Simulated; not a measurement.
**Cu3Sn: do energies and stresses tell the same story?**

Theory: DFT PBEsol, scalar-relativistic, plane waves, PAW.

Settings: cutoff 420 eV, Γ-centred mesh 8×8×8 on the computed 8-atom cell, Gaussian smearing of 0.10 eV; no spin polarisation.

Relaxed cell: Pmmn, a = 4.237 Å, b = 5.444 Å, c = 4.798 Å, α = 90.00°, β = 90.00°, γ = 90.00°, 8 atoms in the primitive cell. Whether it is the stable form of this composition wasn't checked.

Energies at zero smearing and pressures from the stress tensor, at volumes with shape and atoms relaxed:
```json
{"V (Å³/atom)": "13.005", "E − E(first) (meV/atom)": "0.00", "P (GPa)": "9.15"}
{"V (Å³/atom)": "13.420", "E − E(first) (meV/atom)": "-16.92", "P (GPa)": "4.12"}
{"V (Å³/atom)": "13.835", "E − E(first) (meV/atom)": "-22.16", "P (GPa)": "0.00"}
{"V (Å³/atom)": "14.250", "E − E(first) (meV/atom)": "-17.69", "P (GPa)": "-3.43"}
{"V (Å³/atom)": "14.665", "E − E(first) (meV/atom)": "-5.07", "P (GPa)": "-6.26"}
```

**Question.** Check P = −dE/dV between neighbouring volumes, and get the bulk modulus from the pressures alone.

**Answer.** With 1 eV/Å³ = 160.2 GPa:
```tsv
middle V (Å³/atom)	−ΔE/ΔV (GPa)	mean P (GPa)
13.213	6.530	6.637
13.628	2.024	2.059
14.043	-1.725	-1.714
14.458	-4.873	-4.844
```

The two differ by 0.11 GPa at most. The mean of two end pressures misses the average over a step by about ΔV² P″/12, up to 0.09 GPa here; with that taken off 0.04 GPa remains. The stress is the derivative of the free energy, not of the energy at zero smearing, and with free energies 0.00 GPa remains. Around V = 13.835 Å³/atom, the two neighbours give B = −V ΔP/ΔV = 13.835 × 7.55 / 0.830 = 125.8 GPa, against B0 = 124.8 GPa from the Birch–Murnaghan fit of the energies.

Wall time of the runs with 8 atoms in the input, where recorded: PBEsol cell relaxation, 49 s on 4 threads of AMD EPYC 9B45 (Zen 5); PBEsol single point, 3.4 min on 2 threads of Arm Neoverse V2; PBEsol fixed-volume relaxation (4 runs), 3.1 to 4.2 min each on 2 threads of Arm Neoverse V2. The times give a sense of scale, and aren't a controlled comparison. The hosts were shared with other jobs. The program was a development build.
